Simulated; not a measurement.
**La3S4, one structure, two calculations**

Cell: a computed structure from the Materials Project (it need not be an observed phase).

```cif
data_La3S4
_symmetry_space_group_name_H-M 'I-43d'
_symmetry_Int_Tables_number 220
_cell_length_a 8.7489
_cell_length_b 8.7489
_cell_length_c 8.7489
_cell_angle_alpha 90.000
_cell_angle_beta 90.000
_cell_angle_gamma 90.000
loop_
_atom_site_label
_atom_site_type_symbol
_atom_site_symmetry_multiplicity
_atom_site_Wyckoff_symbol
_atom_site_fract_x
_atom_site_fract_y
_atom_site_fract_z
La La 12 a 0.0000 0.7500 0.1250
S S 16 c 0.3246 0.3246 0.3246
```

One atom of each set is listed; the run and its k-mesh use a cell of 14 atoms with edges of 7.58, 7.58, 7.58 Å.

First run. All values are calculated (DFT, PBE, plane waves and PAW, scalar-relativistic, 420 eV cutoff, Γ-centred 6×6×6 k-points, Fermi–Dirac smearing 0.05 eV), not measured.

```tsv
site	V_zz (10²¹ V/m²)	η
La	4.88	0.00
S	1.48	0.00
```

Second run. The same atoms and settings, except that the functional is r2SCAN and the cutoff is 500 eV.

Problem. What does the second run give?

Solution. 

```csv
site,V_zz,η,change of V_zz
La,5.01,0.00,+0.13
S,1.45,0.00,-0.03
```

The largest change of V_zz is on La, from 4.88 to 5.01. In per cent, |V_zz| changes by +3 on La (all sites that start above 2).

The run finds no gap above 0.1 eV (a metal, or nearly one), so the gradients can move by 10 % or more with the k-mesh. Without spin–orbit coupling (the program notes it for La) the gradients can shift by some per cent, and by up to a factor of two, as the program warns.

Cost: of two timed runs behind this (inputs of 14 atoms), the shorter took 75 s of wall time and the longer 2.6 min, on one thread of Arm Neoverse V1. Launch command: `dft run input.yaml --threads 1 --pin off --max-ram 2560MiB --backend cpu --events-out ev --progress --plain --runs-dir out`. The hosts were shared, and the program was a development build.
